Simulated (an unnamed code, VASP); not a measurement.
## CaF2 (Fluorite) in VASP and in the unnamed code

```
Ca F
1.0
     0.00000    2.73100    2.73100
     2.73100    0.00000    2.73100
     2.73100    2.73100    0.00000
Ca F
1 2
Direct
  0.00000 0.00000 0.00000
  0.75000 0.75000 0.75000
  0.25000 0.25000 0.25000
```

Alike in both runs: functional PBE; k mesh 8 × 8 × 8; occupations gaussian, width 0.02 eV; no spin polarisation.

```csv
,VASP,unnamed code
version,VASP 6.6.1,unnamed code
potentials or method,"VASP PAW PBE potentials, release 64 (Ca_sv, F)",unnamed-code PAW
plane-wave cutoff (eV),520,420
valence electrons in the cell,24,24
task,electron localisation function,single point
```

The unnamed code gave:

- gap on the k mesh at the Fermi level (eV): 7.30
- least direct gap on the mesh (eV): 7.56
- pressure (GPa): 2.2

Task: What did VASP give for the same quantities?

Result: gap on the k mesh at the Fermi level (eV): 7.28; least direct gap on the mesh (eV): 7.53; pressure (GPa): 2.5.

Caveats: the pressure holds a Pulay correction of +0.6 GPa for the finite cutoff (unnamed code). A k mesh can miss the band edges. As with any semilocal functional, this PBE gap is likely too small.

Cost of the runs:

- unnamed code: 0.58 s of wall time on 2 threads of an Arm Neoverse V2, started by `dft run input.yaml --threads 2 --pin off --max-ram 5632MiB --backend cpu --events-out ev --progress --plain --runs-dir out`.

Each run was timed once on a shared host, so it is rough. A time includes anything else that the run computed. The unnamed code was a development build.
